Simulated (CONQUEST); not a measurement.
TiC:

```
CELL_PARAMETERS angstrom
3.06279 0.00000 0.00000
0.00000 3.06279 0.00000
0.00000 0.00000 4.33144
ATOMIC_POSITIONS crystal
Ti 0.00000 0.00000 0.00000
Ti 0.50000 0.50000 0.50000
C 0.00000 0.00000 0.50000
C 0.50000 0.50000 0.00000
```

The cell is a database's computed one.

* Program: CONQUEST 1.3
* Task: single point
* Functional: PBEsol
* Potentials or basis: PseudoDojo NC PBEsol, DZP, grid cutoff 150 Ha
* k mesh: 9 × 9 × 6
* Occupations: fermi-dirac, width 0.05 eV
* Spin: no spin polarisation

On this cell: pressure -4.9 GPa; largest force zero by symmetry; band gap on the k mesh none (metal or under the smearing width).

The same run follows on a disturbed copy (atoms moved at random, drawn with an rms of 0.05 Å):

```
CELL_PARAMETERS angstrom
3.06279 0.00000 0.00000
0.00000 3.06279 0.00000
0.00000 0.00000 4.33144
ATOMIC_POSITIONS crystal
Ti 0.49463 0.48027 0.50181
Ti 0.99463 0.98027 0.00181
C 0.01009 0.98848 0.49591
C 0.51009 0.48848 0.99591
```

Question: What does the disturbed cell give?

Answer: The energy (extrapolated to zero smearing) moves by +8.6 meV/atom; pressure -4.3 GPa; largest force 0.597 eV/Å; band gap on the k mesh none (metal or under the smearing width).

Forces on the atoms (eV/Å):
```
Ti   0.482  0.248 -0.250
Ti   0.482  0.248 -0.250
C   -0.470 -0.242  0.256
C   -0.470 -0.242  0.256
```

Caveats: the box holds several primitive cells, so bands are folded and the points are those of the box's own zone; the basis of atomic orbitals isn't converged, which shifts pressures, moduli and gaps; the run breaks the cell's symmetry a little (some runs).

Run times: two timed runs behind this (PBEsol single point) took 6.1 min of wall time each, on one thread of Intel Xeon Platinum 8259CL (Skylake/Cascade Lake). Launch command: `OMP_NUM_THREADS=1 Conquest`. The hosts were shared with other jobs.
